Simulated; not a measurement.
The system is HfTe2.

```
Hf Te
1.0
     3.99240    0.00000    0.00000
    -1.99620    3.45752    0.00000
     0.00000    0.00000    7.03236
Hf Te
1 2
Cartesian
  0.0000 0.0000 0.0000
  1.9962 1.1525 5.2933
  0.0000 2.3050 1.7391
```

The cell is a database's computed one.

```yaml
Program: an electronic-structure code
Task: relaxation of cell and atoms
Functional: PBEsol
Potentials_or_basis: all-electron LAPW, scalar-relativistic
Basis_error_allowed: 0.002 eV/atom
k_mesh: 8 × 8 × 4
Occupations: fermi-dirac, width 0.05 eV
Spin: no spin polarisation
```

At the start: volume 32.36 Å³/atom.

**Question.** How do energy, volume and symmetry change on relaxing?

**Answer.** Over 7 steps the energy falls by 23.8 meV/atom and the volume is 28.68 Å³/atom (-11.4 %); space group P-3m1 (No. 164, to 0.05 Å).

The path:
```tsv
step	energy change (eV)	largest force (eV/Å)	volume (Å³)
1	0.0000	0.0079	97.07
2	-0.0433	0.1566	85.70
3	-0.0629	0.1061	87.41
4	-0.0710	0.0242	86.55
5	-0.0713	0.0002	85.92
6	-0.0713	0.0021	86.04
7	-0.0714	0.0020	86.04
```

Final structure:
```
Hf Te
1.0
     3.88258    0.00000    0.00000
    -1.94129    3.36241    0.00000
     0.00000    0.00000    6.59079
Hf Te
1 2
Direct
  0.00000 0.00000 0.00000
  0.66667 0.33333 0.73037
  0.33333 0.66667 0.26963
```

Caveat: this functional lacks dispersion, which binds the layers, so the pressure and a relaxed spacing across them are unreliable.

Time and hardware: the PBEsol cell relaxation behind this (3 atoms in its input) took 2.3 min of wall time on 2 threads of Intel Xeon at 2.5 GHz (Skylake/Cascade Lake), with a peak memory of 0.55 GiB. The command was `dft run input.yaml --threads 2 --pin off --max-ram 8192MiB --backend cpu --events-out ev --progress --plain --runs-dir out`. The host was shared with other jobs. The program was a development build.
